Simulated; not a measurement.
Runs of the program on AlPt. Symmetry: Pm-3m, No. 221, cubic system. Conventional cell: a = 3.092 Å, b = 3.092 Å, c = 3.092 Å, α = 90.00°, β = 90.00°, γ = 90.00°. Pt (site symmetry m-3m) has 8 Al at 2.68 Å as nearest neighbours. Around Al (site symmetry m-3m) lie 8 Pt at 2.68 Å. Measurements of this composition are mostly on another form, of space group No. 198.

```csv
level,cutoff (eV),pressure (GPa)
PBEsol,229,-5.7
BLYP,229,6.9
LDA,230,-9.8
r2SCAN,229,(a)
```

Alike in all rows: task band structure; potentials or basis all-electron LAPW, scalar-relativistic; no spin polarisation; cell as given; k mesh 9 × 9 × 9; smearing fermi-dirac 0.05 eV; basis error allowed 0.001 eV/atom.

Question: Fill in the values left out.

Answer: (a) -4.6.

Not every run made on this cell is shown here.

Timing: 4 timed runs behind this (inputs of 2 atoms) needed 13 to 16 s of wall time each, on one thread of Arm Neoverse V1. The hosts were shared, and the program was a development build.
